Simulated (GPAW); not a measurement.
# AlN (F-43m) in GPAW: notebook

One crystal, AlN, is run at these levels: PBE; tasks: single point.

Everything below comes from runs of GPAW 26.7.0. Logs are shortened: lines on timing, memory, paths and dates and some standing lists are left out, and cuts for length are marked. The log counts tension as positive stress, the text compression.

## (1) The crystal as given

It takes space group F-43m (No. 216, cubic). Conventional cell: a = 4.368 Å, b = 4.368 Å, c = 4.368 Å, α = 90.00°, β = 90.00°, γ = 90.00°. Around Al (site symmetry -43m) lie 4 N at 1.89 Å. N (site symmetry -43m) is surrounded by 4 Al at 1.89 Å.

Measurements of this composition are mostly on another form, of space group No. 186.

## (2) Single point, PBE

run.py

```python
import spglib
from ase import Atoms
from ase.dft.bandgap import bandgap
from ase.io import read, write
from ase.units import GPa
from gpaw import GPAW, PW

atoms = read('AlN.cif')
cell, positions, numbers = spglib.find_primitive(
    (atoms.cell[:], atoms.get_scaled_positions(), atoms.numbers), symprec=1e-4)
atoms = Atoms(numbers, cell=cell, scaled_positions=positions, pbc=True)

calc = GPAW(mode=PW(600),
            xc='PBE',
            kpts={'size': (8, 8, 8), 'gamma': True},
            occupations={'name': 'fermi-dirac', 'width': 0.05},
            nbands=11,
            convergence={'density': 1e-05, 'energy': 1e-05},
            maxiter=80,
            txt='gpaw.txt')
atoms.calc = calc
energy = atoms.get_potential_energy()
forces = atoms.get_forces()
stress = atoms.get_stress()
calc.write('gs.gpw')
write('result.traj', atoms)
print(f'Energy: {energy:.6f} eV')
print('Forces (eV/A):')
print(forces.round(4))
print('Stress (GPa):', (stress / GPa).round(3))
print('Fermi level:', round(calc.get_fermi_level(), 4), 'eV')
print(f'Gap: {bandgap(calc)[0]:.4f} eV, direct: {bandgap(calc, direct=True)[0]:.4f} eV')
```

AlN.cif

```cif
data_AlN
_cell_length_a 4.36798712
_cell_length_b 4.36798712
_cell_length_c 4.36798712
_cell_angle_alpha 90.00000000
_cell_angle_beta 90.00000000
_cell_angle_gamma 90.00000000
_space_group_name_H-M_alt 'F-43m'
_space_group_name_Hall 'F -4 2 3'
_space_group_IT_number 216
loop_
_space_group_symop_operation_xyz
'x,y,z'
'y,-x,-z'
'-x,-y,z'
'-y,x,-z'
'x,-y,-z'
'y,x,z'
'-x,y,-z'
'-y,-x,z'
'z,x,y'
'-z,y,-x'
'z,-x,-y'
'-z,-y,x'
'-z,x,-y'
'z,y,x'
'-z,-x,y'
'z,-y,-x'
'y,z,x'
'-x,-z,y'
'-y,z,-x'
'x,-z,-y'
'-y,-z,x'
'x,z,y'
'y,-z,-x'
'-x,z,-y'
'x,y+1/2,z+1/2'
'y,-x+1/2,-z+1/2'
'-x,-y+1/2,z+1/2'
'-y,x+1/2,-z+1/2'
'x,-y+1/2,-z+1/2'
'y,x+1/2,z+1/2'
'-x,y+1/2,-z+1/2'
'-y,-x+1/2,z+1/2'
'z,x+1/2,y+1/2'
'-z,y+1/2,-x+1/2'
'z,-x+1/2,-y+1/2'
'-z,-y+1/2,x+1/2'
'-z,x+1/2,-y+1/2'
'z,y+1/2,x+1/2'
'-z,-x+1/2,y+1/2'
'z,-y+1/2,-x+1/2'
'y,z+1/2,x+1/2'
'-x,-z+1/2,y+1/2'
'-y,z+1/2,-x+1/2'
'x,-z+1/2,-y+1/2'
'-y,-z+1/2,x+1/2'
'x,z+1/2,y+1/2'
'y,-z+1/2,-x+1/2'
'-x,z+1/2,-y+1/2'
'x+1/2,y,z+1/2'
'y+1/2,-x,-z+1/2'
'-x+1/2,-y,z+1/2'
'-y+1/2,x,-z+1/2'
'x+1/2,-y,-z+1/2'
'y+1/2,x,z+1/2'
'-x+1/2,y,-z+1/2'
'-y+1/2,-x,z+1/2'
'z+1/2,x,y+1/2'
'-z+1/2,y,-x+1/2'
'z+1/2,-x,-y+1/2'
'-z+1/2,-y,x+1/2'
'-z+1/2,x,-y+1/2'
'z+1/2,y,x+1/2'
'-z+1/2,-x,y+1/2'
'z+1/2,-y,-x+1/2'
'y+1/2,z,x+1/2'
'-x+1/2,-z,y+1/2'
'-y+1/2,z,-x+1/2'
'x+1/2,-z,-y+1/2'
'-y+1/2,-z,x+1/2'
'x+1/2,z,y+1/2'
'y+1/2,-z,-x+1/2'
'-x+1/2,z,-y+1/2'
'x+1/2,y+1/2,z'
'y+1/2,-x+1/2,-z'
'-x+1/2,-y+1/2,z'
'-y+1/2,x+1/2,-z'
'x+1/2,-y+1/2,-z'
'y+1/2,x+1/2,z'
'-x+1/2,y+1/2,-z'
'-y+1/2,-x+1/2,z'
'z+1/2,x+1/2,y'
'-z+1/2,y+1/2,-x'
'z+1/2,-x+1/2,-y'
'-z+1/2,-y+1/2,x'
'-z+1/2,x+1/2,-y'
'z+1/2,y+1/2,x'
'-z+1/2,-x+1/2,y'
'z+1/2,-y+1/2,-x'
'y+1/2,z+1/2,x'
'-x+1/2,-z+1/2,y'
'-y+1/2,z+1/2,-x'
'x+1/2,-z+1/2,-y'
'-y+1/2,-z+1/2,x'
'x+1/2,z+1/2,y'
'y+1/2,-z+1/2,-x'
'-x+1/2,z+1/2,-y'
loop_
_atom_site_label
_atom_site_type_symbol
_atom_site_symmetry_multiplicity
_atom_site_Wyckoff_symbol
_atom_site_fract_x
_atom_site_fract_y
_atom_site_fract_z
_atom_site_occupancy
Al1 Al 4 a 0.0000000000 0.0000000000 0.0000000000 1
N1 N 4 d 0.2500000000 0.2500000000 0.7500000000 1
```

Potentials or basis: GPAW PAW data sets (gpaw-data 1.2.1), pw.

The run is started by

```
$ OMP_NUM_THREADS=1 python run.py
```

gpaw.txt:

```text
__  _  _
 | _ |_)|_||  |
 |__||  | ||/\| - 26.7.0

Input parameters:
  mode=PW(ecut=600.0),
  convergence={'density': 1e-05, 'energy': 1e-05},
  kpts=MonkhorstPack(size=(8, 8, 8), gamma=True),
  maxiter=80,
  nbands=11,
  occupations=Occupations(name='fermi-dirac', width=0.05),
  xc=XC(name='PBE')

Diagonalizing LCAO Hamiltonian
Converting LCAO to pw mode

                 N

       Al

Atoms  # Å, Bohr magnetons
|   | symbol |        x |        y |        z |    initial magnetic moments |
|---|--------|----------|----------|----------|-----------------------------|
| 0 |     Al | 0.000000 | 0.000000 | 0.000000 | ( 0.0000,  0.0000,  0.0000) |
| 1 |      N | 3.275990 | 3.275990 | 3.275990 | ( 0.0000,  0.0000,  0.0000) |

Unit cell  # Å
| periodic |        x |        y |        z |  lengths |    angles |
|----------|----------|----------|----------|----------|-----------|
|      yes | 0.000000 | 2.183994 | 2.183994 | 3.088633 | 60.000000 |
|      yes | 2.183994 | 0.000000 | 2.183994 | 3.088633 | 60.000000 |
|      yes | 2.183994 | 2.183994 | 0.000000 | 3.088633 | 60.000000 |

Number of symmetries: 24
Symmetry operations  # r_c * U_cc + t_c -> r_c
|    | kind |            matrix            |
|----|------|------------------------------|
|  0 |  E   |  1, 0, 0,  0, 1, 0,  0, 0, 1 |
|  1 |  σ   |  1, 0, 0,  0, 0, 1,  0, 1, 0 |
|  2 |  σ   |  1, 0,-1,  0, 1,-1,  0, 0,-1 |
|  3 |  C3  |  1, 0,-1,  0, 0,-1,  0, 1,-1 |
|  4 |  C3  |  1,-1, 0,  0,-1, 1,  0,-1, 0 |
|  5 |  σ   |  1,-1, 0,  0,-1, 0,  0,-1, 1 |
|  6 |  σ   |  0, 1, 0,  1, 0, 0,  0, 0, 1 |
|  7 |  C3  |  0, 1, 0,  0, 0, 1,  1, 0, 0 |
|  8 |  C2  |  0, 1,-1,  1, 0,-1,  0, 0,-1 |
|  9 |  S4  |  0, 1,-1,  0, 0,-1,  1, 0,-1 |
| 10 |  C3  |  0, 0, 1,  1, 0, 0,  0, 1, 0 |
| 11 |  σ   |  0, 0, 1,  0, 1, 0,  1, 0, 0 |
| 12 |  S4  |  0, 0,-1,  1, 0,-1,  0, 1,-1 |
| 13 |  C3  |  0, 0,-1,  0, 1,-1,  1, 0,-1 |
| 14 |  S4  |  0,-1, 1,  1,-1, 0,  0,-1, 0 |
| 15 |  C2  |  0,-1, 1,  0,-1, 0,  1,-1, 0 |
| 16 |  C3  |  0,-1, 0,  1,-1, 0,  0,-1, 1 |
| 17 |  S4  |  0,-1, 0,  0,-1, 1,  1,-1, 0 |
| 18 |  S4  | -1, 1, 0, -1, 0, 1, -1, 0, 0 |
| 19 |  C3  | -1, 1, 0, -1, 0, 0, -1, 0, 1 |
| 20 |  C3  | -1, 0, 1, -1, 1, 0, -1, 0, 0 |
| 21 |  S4  | -1, 0, 1, -1, 0, 0, -1, 1, 0 |
| 22 |  σ   | -1, 0, 0, -1, 1, 0, -1, 0, 1 |
| 23 |  C2  | -1, 0, 0, -1, 0, 1, -1, 1, 0 |

BZ-sampling:
  Number of BZ points: 512
  Number of IBZ points: 29

  Monkhorst-Pack size: [8, 8, 8]
  Monkhorst-Pack shift: [0.0625, 0.0625, 0.0625]

K-points  # in reciprocal-cell coordinates
|     |                                coordinates |     weight |
|-----|--------------------------------------------|------------|
|   0 | (  0.00000000,   0.00000000,   0.00000000) | 0.00195312 |
|   1 | (  0.12500000,   0.12500000,   0.00000000) | 0.01171875 |
|   2 | (  0.12500000,   0.12500000,   0.12500000) | 0.01562500 |
|   3 | (  0.25000000,   0.12500000,   0.12500000) | 0.02343750 |
|   4 | (  0.25000000,   0.25000000,   0.00000000) | 0.01171875 |
|   5 | (  0.25000000,   0.25000000,   0.12500000) | 0.04687500 |
|   6 | (  0.25000000,   0.25000000,   0.25000000) | 0.01562500 |
|   7 | (  0.37500000,   0.25000000,  -0.37500000) | 0.04687500 |
|   8 | (  0.37500000,   0.25000000,   0.12500000) | 0.04687500 |
|   9 | (  0.37500000,   0.25000000,   0.25000000) | 0.04687500 |
| ... |                                            |            |
|  28 | (  0.50000000,   0.50000000,   0.50000000) | 0.00781250 |

Plane wave coefficients: 725
Cutoff: 600.0 eV

Spin-components: 1 (collinear spins)
Bands:           11
Projectors:      10
Spin-degeneracy: 2
Datatype:        complex128

Density:
  Valence electrons: 8.0
  Components: 1
  Grid points: [18 18 18]
  Charge: 0.0  # |e|

Potential:
  Grid points: [18 18 18]

species:
  Al:
    name:    Aluminium
    Z:       13.0
    valence: 3
    core:    10
    charge:  0.0  # [|e|]
    compensation charges:
      type: gauss
      rc: 0.34  # [Å]
      lmax: 2
    cutoffs:
      filter: 1.91  # [Å]
      core: 2.36  # [Å]
    projectors
    | kind |    occ | energy [eV] | rcut [Å] |
    |------|--------|-------------|----------|
    |   3s |  2.000 |      -7.753 |    1.085 |
    |   3p |  1.000 |      -2.712 |    1.085 |
    |    s |        |      19.459 |    1.085 |
    |    p |        |      24.499 |    1.085 |
    |    d |        |       0.000 |    1.085 |

    Using partial waves for Al as LCAO basis

  N:
    name:    Nitrogen
    Z:       7.0
    valence: 5
    core:    2
    charge:  0.0  # [|e|]
    compensation charges:
      type: gauss
      rc: 0.18  # [Å]
      lmax: 2
    cutoffs:
      filter: 1.11  # [Å]
      core: 0.96  # [Å]
    projectors
    | kind |    occ | energy [eV] | rcut [Å] |
    |------|--------|-------------|----------|
    |   2s |  2.000 |     -18.583 |    0.603 |
    |   2p |  3.000 |      -7.089 |    0.529 |
    |    s |        |       8.629 |    0.603 |
    |    p |        |      20.123 |    0.529 |
    |    d |        |       0.000 |    0.577 |

    Using partial waves for N as LCAO basis

Reference energy: -8085.144769  # eV

eigensolver:
  PPCG
  Converge bands: occupied
  niter=2

density mixing:
  MSR1-Mixer
  Pratt-step length: 0.05
  Maximum mixing coefficient: 0.75
  Old densities: 10
  SVD Regularization: 0.005
  Good broyden scale: 1.0
  Trust region scale: 1.0
  Backstep threshold: 4.0
  History deletion threshold: 6.0
  Fourier metric: weight=20.0, sigma=0.015

occupation numbers:
  Fermi-Dirac:
    width: 0.0500  # eV

poisson solver:
  ecut: 4800.0  # eV

xc functional:
  name: PBE with 2 nearest neighbor stencil

convergence criteria:
- Maximum integral of absolute [dens]ity change: 1e-05 electrons / valence electron
- Maximum [total energy] change in last 3 cyles: 1e-05 eV / valence electron
- Maximum integral of absolute [eigenst]ate change: 4e-08 eV^2 / valence electron
maximum number of iterations: 80

SCF iterations
|iter     | |      energy | eigst |  dens |
|---------|-|-------------|-------|-------|
|iter:   1| |  -16.608937 | -0.30 |       |
|iter:   2| |  -16.095966 | -2.26 | -0.55 |
|iter:   3| |  -14.621454 | -0.92 | -0.60 |
|iter:   4| |  -14.632480 | -3.05 | -1.25 |
|iter:   5| |  -14.638658 | -3.41 | -1.54 |
|iter:   6| |  -14.638714 | -5.44 | -2.76 |
|iter:   7| |  -14.638727c| -6.38 | -3.13 |
|iter:   8| |  -14.638727c| -8.61c| -4.41 |
|iter:   9| |  -14.638727c| -8.18c| -4.92 |
|iter:  10| |  -14.638727c| -9.68c| -5.94c|

Converged in 10 steps
Energy contributions relative to reference atoms: (reference = -8085.144769)

Energy contributions:
  Kinetic:          16.826257
  Coulomb:         -14.214928
  Zero:             -0.018864
  External:          0.000000
  Xc:              -17.231192
  Entropy:          -0.000000
  Spinorbit:         0.000000
  ----------------------------
  Free energy:     -14.638727
  Extrapolated:    -14.638727

dipole moment: (-6.260864, -6.260864, -6.260864)  # |e|*Ang

Fermi level: 6.985
Eigenvalues  # (at kpt = [0.000, 0.000, 0.000])
| band index |      eig [eV] | occ [0-2] |
|------------|---------------|-----------|
|          0 |        -9.020 |     2.000 |
|          1 |         5.984 |     2.000 |
|          2 |         5.984 |     2.000 |
|          3 |         5.984 |     2.000 |
|          4 |        10.168 |     0.000 |
|          5 |        18.548 |     0.000 |
|          6 |        18.548 |     0.000 |
|          7 |        18.548 |     0.000 |
|          8 |        23.677 |     0.000 |
|          9 |        24.130 |     0.000 |
|         10 |        25.111 |     0.000 |

Gap: 3.306 eV
Transition (v -> c):
  (s=0, k=0, n=3, [0.00, 0.00, 0.00]) -> (s=0, k=24, n=4, [0.50, 0.50, 0.00])
Direct/indirect transitions are different
Direct gap: 4.185 eV
Transition at: (s=0, k=0, n=3, [0.00, 0.00, 0.00])

Forces  # eV/Ang
|        x |        y |        z |
|----------|----------|----------|
|  0.00000 | -0.00000 | -0.00000 |  # Al   0
| -0.00000 | -0.00000 | -0.00000 |  # N    1

Stress tensor  # eV/Ang^3
|        x |        y |        z |
|----------|----------|----------|
| 0.003111 | 0.000000 | 0.000000 |
| 0.000000 | 0.003111 | 0.000000 |
| 0.000000 | 0.000000 | 0.003111 |

# Writing to gs.gpw (mode='')
```

Run time: 6.7 s. Hardware: 1 thread of Arm Neoverse V1, shared host; peak memory 0.16 GiB.

What came out:

| Property | Result |
| --- | --- |
| Free energy | -14.6387 eV |
| Pressure | -0.5 GPa |
| Band gap on the k mesh | 3.31 eV, indirect (least direct gap 4.18 eV) |

Caveat: the cutoff is short for stress and forces, so pressures can be off by a GPa or more. A k mesh can miss the band edges.

## (3) Single point, PBE

run.py

```python
from ase.dft.bandgap import bandgap
from ase.io import read, write
from ase.units import GPa
from gpaw import GPAW, PW

atoms = read('AlN.xyz')

calc = GPAW(mode=PW(250),
            xc='PBE',
            kpts={'size': (10, 10, 10), 'gamma': True},
            occupations={'name': 'fermi-dirac', 'width': 0.05},
            nbands=11,
            convergence={'density': 1e-05, 'energy': 1e-05},
            maxiter=75,
            txt='gpaw.txt')
atoms.calc = calc
energy = atoms.get_potential_energy()
forces = atoms.get_forces()
stress = atoms.get_stress()
calc.write('gs.gpw')
write('result.traj', atoms)
print(f'Energy: {energy:.6f} eV')
print('Forces (eV/A):')
print(forces.round(4))
print('Stress (GPa):', (stress / GPa).round(3))
print('Fermi level:', round(calc.get_fermi_level(), 4), 'eV')
print(f'Gap: {bandgap(calc)[0]:.4f} eV, direct: {bandgap(calc, direct=True)[0]:.4f} eV')
```

AlN.xyz

```xyz
2
Lattice="0.0000000000 2.1839935596 2.1839935596 2.1839935596 0.0000000000 2.1839935596 2.1839935596 2.1839935596 0.0000000000" Properties=species:S:1:pos:R:3 pbc="T T T"
Al     0.0000000000      0.0000000000      0.0000000000
N      1.0919967798      1.0919967798      1.0919967798
```

Potentials or basis: GPAW PAW data sets (gpaw-data 1.2.1), pw.

The run is started by

```
$ OMP_NUM_THREADS=1 python run.py
```

gpaw.txt:

```text
__  _  _
 | _ |_)|_||  |
 |__||  | ||/\| - 26.7.0

Input parameters:
  mode=PW(ecut=250.0),
  convergence={'density': 1e-05, 'energy': 1e-05},
  kpts=MonkhorstPack(size=(10, 10, 10), gamma=True),
  maxiter=75,
  nbands=11,
  occupations=Occupations(name='fermi-dirac', width=0.05),
  xc=XC(name='PBE')

Diagonalizing LCAO Hamiltonian
Converting LCAO to pw mode

           N
       Al

Atoms  # Å, Bohr magnetons
|   | symbol |        x |        y |        z |    initial magnetic moments |
|---|--------|----------|----------|----------|-----------------------------|
| 0 |     Al | 0.000000 | 0.000000 | 0.000000 | ( 0.0000,  0.0000,  0.0000) |
| 1 |      N | 1.091997 | 1.091997 | 1.091997 | ( 0.0000,  0.0000,  0.0000) |

Unit cell  # Å
| periodic |        x |        y |        z |  lengths |    angles |
|----------|----------|----------|----------|----------|-----------|
|      yes | 0.000000 | 2.183994 | 2.183994 | 3.088633 | 60.000000 |
[... 179 lines left out ...]
  Kinetic:          -6.934060
  Coulomb:          15.120890
  Zero:              0.318683
  External:          0.000000
  Xc:              -14.654173
  Entropy:          -0.000000
  Spinorbit:         0.000000
  ----------------------------
  Free energy:      -6.148660
  Extrapolated:     -6.148660

dipole moment: (-8.796626, -8.796626, -8.796626)  # |e|*Ang

Fermi level: 8.003
Eigenvalues  # (at kpt = [0.000, 0.000, 0.000])
| band index |      eig [eV] | occ [0-2] |
|------------|---------------|-----------|
|          0 |       -10.157 |     2.000 |
|          1 |         6.887 |     2.000 |
|          2 |         6.887 |     2.000 |
|          3 |         6.887 |     2.000 |
|          4 |         9.352 |     0.000 |
|          5 |        18.628 |     0.000 |
|          6 |        18.628 |     0.000 |
|          7 |        18.628 |     0.000 |
|          8 |        23.686 |     0.000 |
|          9 |        23.686 |     0.000 |
|         10 |        25.585 |     0.000 |

Gap: 2.445 eV
Transition (v -> c):
  (s=0, k=0, n=3, [0.00, 0.00, 0.00]) -> (s=0, k=41, n=4, [0.50, 0.50, 0.00])
Direct/indirect transitions are different
Direct gap: 2.465 eV
Transition at: (s=0, k=0, n=3, [0.00, 0.00, 0.00])

Forces  # eV/Ang
|       x |        y |        z |
|---------|----------|----------|
| 0.00000 |  0.00000 | -0.00000 |  # Al   0
| 0.00000 | -0.00000 | -0.00000 |  # N    1

Stress tensor  # eV/Ang^3
|        x |        y |        z |
|----------|----------|----------|
| 0.479333 | 0.000000 | 0.000000 |
| 0.000000 | 0.479333 | 0.000000 |
| 0.000000 | 0.000000 | 0.479333 |

# Writing to gs.gpw (mode='')
```

stdout:

```text
Energy: -6.148660 eV
Forces (eV/A):
[[ 0.  0. -0.]
 [ 0. -0. -0.]]
Stress (GPa): [76.798 76.798 76.798  0.     0.     0.   ]
Fermi level: 8.003 eV
Gap: 2.4450 eV, direct: 2.4651 eV
```

Wall time 3.1 s (1 thread of Arm Neoverse V2, shared host); peak memory 0.12 GiB.

The run converged, but some of its settings lie outside the range that counts as converged, so its numbers aren't taken as properties of the crystal.

Results:

| Quantity | Value |
| --- | --- |
| Free energy | -6.1487 eV |
| Pressure | -76.8 GPa |
| Band gap on the k mesh | 2.44 eV, indirect (least direct gap 2.47 eV) |

Caveat: the cutoff is short for stress and forces, so pressures can be off by a GPa or more; the pressure on the cell as given is tens of GPa.
